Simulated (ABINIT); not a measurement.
The system is Nb2CN.

```xyz
4
Lattice="1.5884 0.9171 5.1900 -1.5884 0.9171 5.1900 0.0000 -1.8341 5.1900" Properties=species:S:1:pos:R:3 pbc="T T T"
Nb    0.0000    0.0000    3.9952
Nb    0.0000    0.0000   11.5747
N     0.0000    0.0000    7.7849
C     0.0000    0.0000    0.0000
```

The cell comes from a database or a generator and needn't be the stable form of this composition.

```yaml
Program: ABINIT 10.8.3 (patched build)
Task: relaxation of cell and atoms
Functional: PBEsol
Potentials_or_basis: PseudoDojo NC SR PBEsol v0.4.1 standard
Cutoff: 1143 eV
k_mesh: 6 × 6 × 6
Occupations: fermi-dirac, width 0.05 eV
Spin: no spin polarisation
```

At the start: pressure -12.1 GPa; volume 11.34 Å³/atom.

Task: Where does the relaxation end?

Result: Over 7 steps the energy falls by 20.0 meV/atom and the volume is 10.85 Å³/atom (-4.3 %); space group R-3m (No. 166, to 0.05 Å).

The path:
```
step  energy change (eV)  largest force (eV/Å)  pressure (GPa)  volume (Å³)
   1              0.0000                0.0450          -12.12        45.36
   2             -0.0723                0.3047           -1.27        43.70
   3             -0.0755                0.2701            0.15        43.48
   4             -0.0786                0.1568            0.83        43.34
   5             -0.0798                0.0469            0.48        43.34
   6             -0.0800                0.0138            0.08        43.39
   7             -0.0800                0.0035           -0.02        43.40
```

Final structure:
```
Nb N C
1.0
     1.55994    0.90063    5.14829
    -1.55994    0.90063    5.14829
     0.00000   -1.80126    5.14829
Nb N C
2 1 1
Direct
  0.25534 0.25534 0.25534
  0.74466 0.74466 0.74466
  0.50000 0.50000 0.50000
  0.00000 0.00000 0.00000
```

Caveat: the k mesh is coarse (spacing up to 0.39 Å⁻¹), so the values aren't converged.

Time and hardware: the PBEsol cell relaxation behind this (4 atoms in its input) took 10 min of wall time on 4 MPI ranks of Arm Neoverse V1. The command was `mpirun --bind-to none -np 4 abinit run.abi > log 2>&1`. The host was shared with other jobs.
